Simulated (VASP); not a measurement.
TiNbB2 under changes of volume

One of the cells (11.292 Å³/atom); the others are scaled copies at fixed shape and fractional positions:

```
Nb Ti B
1.0
     3.12099    0.00000    0.00000
     0.00000    1.65930    4.36079
     0.00000   -1.65930    4.36079
Nb Ti B
1 1 2
Direct
  0.50000 0.85360 0.85360
  0.00000 0.14451 0.14451
  0.00000 0.44347 0.44347
  0.50000 0.55841 0.55841
```

The cell comes from a database or a generator and needn't be the stable form of this composition.

```yaml
Program: VASP 6.6.1
Functional: PBEsol
Potentials_or_basis: VASP PAW PBE potentials, release 64 (Nb_sv, Ti_sv, B)
Cutoff: 520 eV
k_mesh: 9 × 9 × 9
Occupations: fermi-dirac, width 0.05 eV
Spin: no spin polarisation
```

```csv
volume (Å³/atom),energy over the lowest point (meV/atom),pressure (GPa),largest force (eV/Å)
10.406,?,?,?
10.627,2.04,4.1,0.100
10.849,0.00,-1.2,0.079
11.292,16.19,-10.3,0.224
11.513,33.13,-14.3,0.289
11.734,55.22,-17.8,0.350
```

Q: What does the run at 10.406 Å³/atom give?

A: Energy over the lowest point 11.80 meV/atom; pressure 10.0 GPa; largest force 0.154 eV/Å.

Worked out: A Birch-Murnaghan fit of order 3 (a polynomial in V^(-2/3)) to the other rows has its minimum at 10.80 Å³/atom with B0 = V·E''(V) = 251 GPa and B' = 3.8 at fixed shape and positions, which overstates the stiffness. It gives 11.76 meV/atom at 10.406 Å³/atom, against the run's 11.80, and -dE/dV = 10.0 GPa, against 10.0.

Energies are extrapolated to zero smearing.

Caveats: the PAW data sets were made with another functional, which shifts forces and pressure a little.

Run times: 6 timed runs behind this (PBEsol equation of state; inputs of 4 atoms) took 74 to 82 s of wall time each (median 75 s), on one MPI rank of Intel Xeon 6975P-C (Granite Rapids). Launch command: `mpirun -np 1 vasp_std > vasp.out`. The hosts were shared, so the times are rough.
